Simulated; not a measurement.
# TePt (R-3m): a series of runs

The runs below take TePt through density of states, phonons, with PBEsol.

Everything below comes from runs of the program. Logs are shortened: lines on timing, memory, paths and dates and some standing lists are left out, and cuts for length are marked.

## 1. The crystal as given

The structure is trigonal, space group R-3m (No. 166). The conventional cell has a = 3.963 Å, b = 3.963 Å, c = 19.983 Å, α = 90.00°, β = 90.00°, γ = 120.00°. Pt (site symmetry 3m) is surrounded by 3 Te at 2.59 Å and 3 Pt at 2.72 Å. Around Te (site symmetry 3m) lie 3 Pt at 2.59 Å.

## 2. Density of states, PBEsol

Input file input.yaml:

```yaml
crystal:
  lattice:
    - [1.9815661262, 1.1440577364, 6.6610334788]
    - [-1.9815661262, 1.1440577364, 6.6610334788]
    - [0.0, -2.2881154728, 6.6610334788]
  atoms:
    - { symbol: Pt, position: [0.1296666667, 0.1296666667, 0.1296666667] }
    - { symbol: Pt, position: [0.8703333333, 0.8703333333, 0.8703333333] }
    - { symbol: Te, position: [0.402, 0.402, 0.402] }
    - { symbol: Te, position: [0.598, 0.598, 0.598] }
kpoints:
  mp_grid: { grid: [8, 8, 8] }
scf:
  occupations: { method: fermi_dirac, width: 0.05 }
hamiltonian:
  xc: pbesol
  pseudopotentials: { kind: all_electron, datasets: crystal }
output:
  forces: true
  stress: true
  eigenvalues: true
  dos: { projected: false, de: 0.1, e_range: [-10, 6] }
```

Potentials or basis: all-electron PAW datasets made for the crystal.

Command:

```bash
$ dft run input.yaml --threads 2 --pin off --max-ram 8192MiB --backend cpu --events-out ev --progress --plain --runs-dir out
```

Log:

```text
Warning: RAYON_NUM_THREADS=2 ignored (pool sized by the plan → 2); use --threads N
basis.fft_grid_basis auto: the FFT boxes are laid along the combinations [[1, 0, -1], [0, 1, -1], [0, 0, 1]] of the cell's own vectors, 3.963, 3.963 and 7.043 Å long. The dense box has 24×24×40 points. Along the cell's own vectors, as sized, it would have 40×40×40, 2.78 times as many. Of the 12 symmetry operations that the crystal satisfies within crystal.symmetry.tolerance (time reversal apart; of a slab, those that keep its plane) the dense box along the cell's own vectors carries 12, and the one as laid loses 8 of those. basis.fft_grid_basis: typed keeps the cell's own vectors: state it where this run's energies or levels are differenced outside the engine with another run's, or held beside a run that keeps those vectors.
hamiltonian.pseudopotentials.datasets: crystal makes datasets for this crystal and solves the spheres of its atoms anew in each pass: cutoff 260.0 eV, the density's 1040.0 eV; for an error of 0.50 meV an atom under PBE, 2.0 meV for the cell; an energy difference from a run of another recipe may be off by several times the error for the cell, under r2SCAN by more, where some 0.1 meV an atom stays at smaller errors; Te in spheres of 1.228 Å, 6 of its electrons in bands, 10 on its site; Pt in spheres of 1.360 Å, 10 of its electrons in bands, 8 on its site; only band paths and densities of states list, in semicore columns, the levels of the semicore shells that are solved separately: 4d of Te, 5s of Pt, 5p of Pt
band count auto-derived: 21 (N_el = 32.0; filled up to band 16; 20 by the electrons, moments and atoms)
Engine: dft, aarch64-unknown-linux-gnu
Pseudopotentials: kind: all_electron
Pseudopotential: Pt, paw, valence charge 18, recommended cutoff 260 eV (normal), crystal/all_electron/pbesol/scalar/gaussian/Pt, Koelling and Harmon's equation, gaussian nucleus
Pseudopotential: Te, paw, valence charge 16, recommended cutoff 260 eV (normal), crystal/all_electron/pbesol/scalar/gaussian/Te, Koelling and Harmon's equation, gaussian nucleus
Functional definition: PBEsol
  exchange = pbesol_x
  correlation = pbesol_c
Crystal: 4 atoms, lattice volume = 90.604 Å³
Basis set: ecut = 260 eV, 845 PW (Γ), FFT grids on a1−a3, a2−a3, a3, exchange–correlation on 48×48×80 points (8 copies of the dense FFT grid, shifted against one another)
Bands: 21, of which v1, the nominal top of the filled ones, is band 16 counted from 1 (15 counted from 0)
Symmetry: 12 space group operations
Space group: R-3m (ITA 166), of the structure as read, at distance tolerance 4.5e-5 Å
k-points: 65 of 512
Non-local potential: Pt, projectors of the file, l = 0: 1, l = 1: 1, l = 2: 2
Non-local potential: Te, projectors of the file, l = 0: 1, l = 1: 1
PAW form: soft (Blöchl's): semilocal exchange-correlation on the pseudo side does not see the compensation charge
PAW one-centre angular grid: Pt, 590 points (default); XC on its mesh's 1813 points in the sphere
PAW one-centre angular grid: Te, 110 points (default); XC on its mesh's 1819 points in the sphere
Initial density: superposition of atomic densities (neutral atoms: chi_scale 0, normalization atom)
Initial wavefunctions: pseudopotential atomic-orbital guess
Functional: x = pbesol(κ = 0.804, μ = 0.12345679012345678), c = pbesol(β = 0.046)
iter 1 solved again at ethr=1.80e-2 eV; its pass at ethr=1.00e-1 eV (dr2=5.75e0 eV) is discarded
SCF iter   1: F=—  HF=-1371250.355390 eV  |F-HF|=—  |Δ(HF+E_count)|=         —  Δρ=6.91e-2  dr2=4.03e0  ethr=1.80e-2  ⟨swp⟩=4.4  Hψ=8993  notcnv=0
preconditioner: auto → Kerker (q_TF=auto, 2.294 Å⁻¹)  [metal: Δε(μ)=0.005 eV  Ē_g=7.634 eV  σ=0.050 eV  W_gap=0.03  n_scr=22 (ndim 8)  ℏωp=22.1 eV  f_vac=0.000  D(μ)=2.30/eV (n_scr^D=16)]
SCF iter   2: F=—  HF=-1371249.834821 eV  |F-HF|=—  |Δ(HF+E_count)|=   5.21e-1  Δρ=3.15e-2  dr2=8.17e-1  ethr=1.26e-2  ⟨swp⟩=3.0  Hψ=2858  notcnv=0
SCF iter   3: F=—  HF=-1371249.535675 eV  |F-HF|=—  |Δ(HF+E_count)|=   2.99e-1  Δρ=6.43e-3  dr2=1.31e-1  ethr=2.55e-3  ⟨swp⟩=3.1  Hψ=3110  notcnv=0
SCF iter   4: F=—  HF=-1371249.545177 eV  |F-HF|=—  |Δ(HF+E_count)|=   9.50e-3  Δρ=2.32e-3  dr2=1.91e-2  ethr=4.10e-4  ⟨swp⟩=3.7  Hψ=3804  notcnv=0  defer=22
SCF iter   5: F=—  HF=-1371249.545729 eV  |F-HF|=—  |Δ(HF+E_count)|=   5.52e-4  Δρ=1.33e-3  dr2=2.08e-3  ethr=5.96e-5  ⟨swp⟩=3.2  Hψ=2744  notcnv=0  defer=9
SCF iter   6: F=—  HF=-1371249.545522 eV  |F-HF|=—  |Δ(HF+E_count)|=   2.07e-4  Δρ=2.72e-4  dr2=2.46e-4  ethr=6.50e-6  ⟨swp⟩=2.6  Hψ=3257  notcnv=0  defer=2
SCF iter   7: F=—  HF=-1371249.545507 eV  |F-HF|=—  |Δ(HF+E_count)|=   1.47e-5  Δρ=1.31e-4  dr2=2.79e-5  ethr=7.70e-7  ⟨swp⟩=3.0  Hψ=2642  notcnv=0  defer=1
SCF iter   8: F=—  HF=-1371249.545503 eV  |F-HF|=—  |Δ(HF+E_count)|=   4.90e-6  Δρ=4.61e-5  dr2=2.82e-6  ethr=8.73e-8  ⟨swp⟩=3.1  Hψ=2683  notcnv=0  defer=1
iter 9 solved again at ethr=8.44e-10 eV; its pass at ethr=8.80e-9 eV (dr2=2.70e-7 eV) is discarded
SCF iter   9: F=—  HF=-1371249.545502 eV  |F-HF|=—  |Δ(HF+E_count)|=   7.15e-8  Δρ=1.35e-5  dr2=2.62e-7  ethr=8.44e-10  ⟨swp⟩=2.0  Hψ=5244  notcnv=0
SCF iter  10: F=-1371249.545502 eV  HF=-1371249.545503 eV  |F-HF|=1.61e-8  |Δ(HF+E_count)|=   2.14e-8  Δρ=6.45e-6  dr2=5.28e-8  ethr=8.20e-10  ⟨swp⟩=2.2  Hψ=2437  notcnv=0
SCF 1 converged in 10 iterations: F = -1371249.545496 eV  dr2 = 5.28e-8
  Residual-converged pass: ⟨swp⟩=3.8  Hψ=3506  notcnv=0  max |occ|·‖R‖ = 6.6e-6 eV (tolerance 6.7e-6 eV)  dr2=5.25e-8  dr2_onsite=2.15e-8  max |Δocc| = 8.5e-10
SCF converged after 10 iterations
Free energy (F): -1371249.545496 eV
Harris-Foulkes:  -1371249.545496 eV  (|F-HF|=1.61e-8)
Internal energy: -1371249.528406 eV  (E = F + TS)
E sigma→0 (E₀):  -1371249.536951 eV
Entropy (-TS):   -0.017090 eV (-4.273 meV/atom)
Past the cutoff: the bands carry plane waves up to 1.75 times it, of which those up to 1.5 times it add -0.000421 eV an atom, each by itself; the spheres take 0.000346 eV an atom off the energy for waves past 1.75 times it
By the cutoff:   a pressure is off by up to 0.007 GPa (1.2 times the spheres' own share and the shells' term, over an atom's volume, and 0.004 GPa: a bound that held against runs at twice the plane waves)
Past the cutoffs: a stress includes 0.0023 GPa for waves and charges beyond them, in addition to the slope of what the spheres take
In the spheres:  the bands' charges fall short by 1.3e-7 e at most (sound up to 1e-3), those of shells solved beside the bands by 6.3e-7 e (sound up to 5e-4)
Fermi energy:    17.763184 eV
--- Per-component energies (eV) ---
  E_band       = 423.573893
  E_kinetic    = 487.377656
  E_local      = -7029.716894  (includes V_loc(G=0)·N_el)
  E_nonlocal   = 450.279515
  E_hartree    = 3387.834291
  E_xc         = -410.236465
  E_vxc        = -408.335512  (∫ρ·V_xc dr)
  E_paw        = -1381238.763189  (= ΣΔE_a)
  E_vpaw       = -20788.288678  (= ΣTr[D̂ρ^β])
  E_ewald      = -7832.910720
  E_smearing   = -0.017090  (= −TS)
  E_closure    = 20936.607401  (closes the sum)
  Σ components = -1371249.545496   (vs F -1371249.545496, Δ=0.00e0)
  The terms above E_closure are by the made datasets' own strengths, without shells solved beside the bands.
--- Forces (eV/Å), atoms counted from 1 ---
  atom   1  Pt     0.00000000     0.00000000     0.19312030
  atom   2  Pt     0.00000000    -0.00000000    -0.19312030
  atom   3  Te     0.00000000     0.00000000    -0.08644802
  atom   4  Te     0.00000000    -0.00000000     0.08644802
  max |Σ_I F_I| component: 2.78e-17 eV/Å
--- Stress (GPa, compression-positive) ---
       -0.201203       0.000000       0.000000
        0.000000      -0.201203       0.000000
       -0.000000       0.000000      -0.570707
  P = ⅓ Tr σ = -0.3244 GPa (-3.244 kbar)
  It holds what live shells' own plane waves past their cutoff add
--- Band table (eV; the first three rows and the last of 65) ---
  k-point 0: bands = ["4.3981", "5.9529", "10.9240", "12.2417", "12.2417", "12.9249", "12.9249", "13.3635", "14.7027", "14.7027", "15.7762", "15.7762", "16.0061", "18.4493", "18.4493", "18.6195", "19.0130", "20.6297", "20.6297"]
  k-point 1: bands = ["4.5590", "6.0088", "11.0873", "12.2771", "12.3173", "12.7080", "13.1269", "13.4239", "14.3243", "14.4697", "15.7478", "15.7958", "16.0796", "17.1770", "18.3587", "18.8735", "19.4844", "19.9972", "20.2071"]
  k-point 2: bands = ["4.9902", "6.1648", "11.3722", "11.8856", "12.4144", "12.8790", "13.4243", "13.6599", "14.0423", "14.2397", "15.4883", "15.6362", "15.9006", "16.1343", "17.2169", "18.0793", "18.9925", "19.4456", "21.0141"]
  k-point 64: bands = ["4.9792", "5.0872", "12.2686", "12.2686", "12.2702", "12.8634", "12.8634", "12.8973", "14.7187", "14.7187", "15.7935", "15.7935", "16.0520", "16.1428", "19.0117", "19.0117", "19.7242", "19.7242", "21.2718"]
```

It took 16 s on 2 threads of Arm Neoverse V2, shared host; peak memory 0.85 GiB.

What came out:

```
Free energy            : -1371249.5455 eV
Pressure               : -0.3 GPa
Largest force          : 0.193 eV/Å
Band gap on the k mesh : none (metal or under the smearing width)
```

Forces in eV/Å, atoms in the order of the input:
```
Pt   0.000  0.000  0.193
Pt   0.000  0.000 -0.193
Te   0.000  0.000 -0.086
Te   0.000  0.000  0.086
```

Stress tensor (GPa, compression positive):
```
-0.20  0.00  0.00
 0.00 -0.20  0.00
 0.00  0.00 -0.57
```

States per cell in windows of 0.5 eV (zero at the Fermi level; states under -8 eV left out):
| from (eV) | total |
| --- | --- |
| -8.0 | 0.00 |
| -7.5 | 0.00 |
| -7.0 | 0.26 |
| -6.5 | 1.82 |
| -6.0 | 1.61 |
| -5.5 | 2.50 |
| -5.0 | 2.39 |
| -4.5 | 2.66 |
| -4.0 | 2.32 |
| -3.5 | 2.22 |
| -3.0 | 1.85 |
| -2.5 | 3.30 |
| -2.0 | 3.40 |
| -1.5 | 1.46 |
| -1.0 | 1.14 |
| -0.5 | 1.09 |
| 0.0 | 0.86 |
| 0.5 | 0.66 |
| 1.0 | 0.55 |
| 1.5 | 1.23 |
| 2.0 | 0.87 |
| 2.5 | 0.71 |
| 3.0 | 0.86 |
| 3.5 | 0.32 |
| 4.0 | 0.43 |
| 4.5 | 1.25 |
| 5.0 | 0.71 |
| 5.5 | 1.03 |

Caveat: the program warned that the printed levels may be off, so bands, gaps and densities of states are rough; the density of states is complete only up to the lowest level of the last band computed. The run has no spin-orbit coupling, so splittings on Pt, Te are missing.

(Part 1 of 2 ends here.)
